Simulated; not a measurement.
Molecular dynamics of Mg₇O₈, charge -2

The input (input.yaml):

```yaml
accuracy: low
crystal:
  lattice:
    - [0.0, 4.484703, 4.484703]
    - [4.484703, 0.0, 4.484703]
    - [4.484703, 4.484703, 0.0]
  atoms:
    - { symbol: Mg, position: [0.08151647, -0.1010499, 0.03851389] }
    - { symbol: O, position: [0.23670041, 0.28314118, 0.20935896] }
    - { symbol: O, position: [0.28067611, 0.22871504, 0.68059374] }
    - { symbol: Mg, position: [-0.00498827, 0.51344227, -0.03364768] }
    - { symbol: O, position: [0.33805113, 0.72688774, 0.18038571] }
    - { symbol: Mg, position: [-0.03892611, 0.41636684, 0.50329339] }
    - { symbol: O, position: [0.25246179, 0.71733515, 0.76018973] }
    - { symbol: Mg, position: [0.52018265, -0.0216524, -0.05598256] }
    - { symbol: O, position: [0.74587152, 0.21759331, 0.16589112] }
    - { symbol: Mg, position: [0.53969022, -0.06083417, 0.43881025] }
    - { symbol: O, position: [0.70448645, 0.22125028, 0.70567725] }
    - { symbol: Mg, position: [0.50931302, 0.45846347, -0.02630466] }
    - { symbol: O, position: [0.77935804, 0.71508651, 0.24156287] }
    - { symbol: Mg, position: [0.48124312, 0.45575924, 0.49657358] }
    - { symbol: O, position: [0.74522407, 0.68908251, 0.77415906] }
total_charge: -2
basis:
  ecutwfc: 420.0
kpoints:
  mp_grid: { grid: [2, 2, 2] }
hamiltonian:
  xc: pbe
scf:
  occupations: { method: fermi_dirac, width: 0.05 }
  lower_state_search: "off"
md:
  timestep: 1
  n_steps: 210
  ensemble: nvt_langevin
  temperature: 2400.0
  initial_velocities: maxwell_boltzmann
  seed: 64579
  friction: 0.01
```

Command:

```bash
$ dft run input.yaml --threads 1 --pin off --max-ram 3072MiB --backend cpu --events-out ev --progress --plain --runs-dir out
```

It goes on from the last frame of an earlier run, with new velocities.

Output, in part (step lines):

```
md step     0: t =     0.00 fs  T =  2240.0 K  F+E_penalty+E_count = -18007.50441580 eV  E_kin = 4.343136 eV  (12 SCF iters)
md step     1: t =     1.00 fs  T =  2210.2 K  F+E_penalty+E_count = -18007.39967989 eV  E_kin = 4.285323 eV  (8 SCF iters)
md step     2: t =     2.00 fs  T =  2395.9 K  F+E_penalty+E_count = -18007.28101682 eV  E_kin = 4.645506 eV  (8 SCF iters)
md step     3: t =     3.00 fs  T =  2283.7 K  F+E_penalty+E_count = -18007.15250869 eV  E_kin = 4.427811 eV  (8 SCF iters)
md step     4: t =     4.00 fs  T =  2300.0 K  F+E_penalty+E_count = -18007.02261209 eV  E_kin = 4.459539 eV  (8 SCF iters)
md step     5: t =     5.00 fs  T =  2241.6 K  F+E_penalty+E_count = -18006.87997186 eV  E_kin = 4.346327 eV  (6 SCF iters)
md step     6: t =     6.00 fs  T =  2262.8 K  F+E_penalty+E_count = -18006.73999821 eV  E_kin = 4.387296 eV  (6 SCF iters)
md step     7: t =     7.00 fs  T =  2095.6 K  F+E_penalty+E_count = -18006.62673762 eV  E_kin = 4.063166 eV  (6 SCF iters)
[... lines left out ...]
md step   209: t =   209.00 fs  T =  2235.9 K  F+E_penalty+E_count = -18006.37525599 eV  E_kin = 4.335255 eV  (6 SCF iters)
md step   210: t =   210.00 fs  T =  2262.5 K  F+E_penalty+E_count = -18006.29691119 eV  E_kin = 4.386782 eV  (9 SCF iters)
```

The steps, from the saved trajectory:

```
time (fs)  T (K)  potential energy less start (eV)
      0.0   2240                             0.000
      7.0   2096                             0.878
     14.0   2201                             1.643
     21.0   1487                             3.155
     28.0   1844                             2.894
     35.0   3117                             1.330
     42.0   2917                             1.730
     49.0   2563                             2.661
     56.0   2646                             2.427
     63.0   2532                             1.896
     70.0   2535                             1.904
     77.0   2692                             1.234
     84.0   2211                             1.500
     91.0   1840                             2.025
     98.0   1607                             2.481
    105.0   1900                             2.151
    112.0   2032                             2.053
    119.0   2388                             1.847
    126.0   2472                             1.342
    133.0   2196                             1.477
    140.0   1995                             1.660
    147.0   1781                             1.741
    154.0   1531                             1.837
    161.0   2142                             1.231
    168.0   2433                             0.943
    175.0   2640                             1.287
    182.0   2591                             1.427
    189.0   2717                             1.221
    196.0   2332                             1.003
    203.0   2463                             0.805
    210.0   2263                             1.208
```

All steps were run. A run of 0.21 ps of so small a system gives no equilibrium averages. Limits of this set-up: coarse k mesh, low accuracy level, charged cell in a uniform background, uncorrected.

Mean squared displacements from the first frame to the last, about the centre of mass: Mg 0.25 Å², O 0.13 Å².

Last frame:

```xyz
15
Lattice="0.0000 4.4847 4.4847 4.4847 0.0000 4.4847 4.4847 4.4847 0.0000" Properties=species:S:1:pos:R:3
Mg -0.111 0.082 0.203
O 2.346 2.104 2.637
O 4.271 4.239 2.601
Mg 2.010 0.042 2.482
O 4.285 1.986 4.743
Mg 4.171 2.296 2.766
O 6.788 4.522 4.810
Mg -0.344 2.543 2.485
O 2.457 4.415 4.513
Mg 2.113 4.530 2.159
O 4.429 6.763 4.411
Mg 2.197 2.499 4.551
O 4.632 4.707 6.858
Mg 4.472 4.856 5.013
O 6.727 6.692 6.570
```

Time of the run: 17 min on 1 thread of Arm Neoverse V1, with other jobs on the host, peak memory 0.53 GiB.
